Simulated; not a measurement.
EuGe3Ir:

```
CELL_PARAMETERS angstrom
-2.23615 2.23615 5.06737
2.23615 -2.23615 5.06737
2.23615 2.23615 -5.06737
ATOMIC_POSITIONS crystal
Ir 0.34772 0.34772 0.00000
Eu 0.00035 0.00035 0.00000
Ge 0.58438 0.58438 0.00000
Ge 0.74508 0.24508 0.50000
Ge 0.24508 0.74508 0.50000
```

The cell is a database's computed one.

```yaml
Program: an electronic-structure code
Task: relaxation of cell and atoms
Functional: revPBE
Dispersion: D4
Potentials_or_basis: built-in PAW
Cutoff: "420 eV (not typed: the program's choice for these potentials)"
k_mesh: 8 × 8 × 8
Occupations: fermi-dirac, width 0.05 eV
Spin: collinear spin, ferromagnetic start
Starting_moments: "[0.6, 7.0, 0.0, 0.0, 0.0] μB"
```

At the start: volume 20.27 Å³/atom.

Where does the relaxation end?

It ends after 5 steps and the volume is 19.37 Å³/atom (-4.4 %); space group I4mm (No. 107, to 0.05 Å); moment 6.72 μB per cell.

The path:
```csv
step,energy change (eV),largest force (eV/Å),volume (Å³)
1,0.0000,0.1873,101.36
2,-0.0582,0.1001,95.21
3,-0.0676,0.0161,97.00
4,-0.0678,0.0013,96.86
5,-0.0660,0.0012,96.86
```

Final structure:
```cif
data_structure
_symmetry_space_group_name_H-M 'P 1'
_symmetry_Int_Tables_number 1
_cell_length_a 5.9055
_cell_length_b 5.9055
_cell_length_c 5.9055
_cell_angle_alpha 136.349
_cell_angle_beta 136.349
_cell_angle_gamma 63.441
_cell_volume 96.86
loop_
_atom_site_label
_atom_site_type_symbol
_atom_site_fract_x
_atom_site_fract_y
_atom_site_fract_z
_atom_site_occupancy
Ir1 Ir 0.35001 0.35001 0.00000 1
Eu1 Eu 0.00097 0.00097 0.00000 1
Ge1 Ge 0.58698 0.58698 0.00000 1
Ge2 Ge 0.74232 0.24232 0.50000 1
Ge3 Ge 0.24232 0.74232 0.50000 1
```

Caveat: the plane-wave basis is chosen anew once the cell has moved, so the energies of steps on either side of that aren't comparable; without U or exact exchange the f levels are misplaced, which can close gaps and shift moments and volumes; the PAW data sets come from PBE, with cores solved anew for the run's functional, which leaves a small shift of forces and pressure.

Timing: the revPBE+D4 cell relaxation behind this (5 atoms in its input) took 2.4 min of wall time on 2 threads of Intel Xeon Platinum 8488C (Sapphire Rapids), with a peak memory of 0.77 GiB. Command: `dft run input.yaml --threads 2 --pin off --max-ram 5632MiB --backend cpu --events-out ev --progress --plain --runs-dir out`. The host was shared with other jobs. The program was a development build.
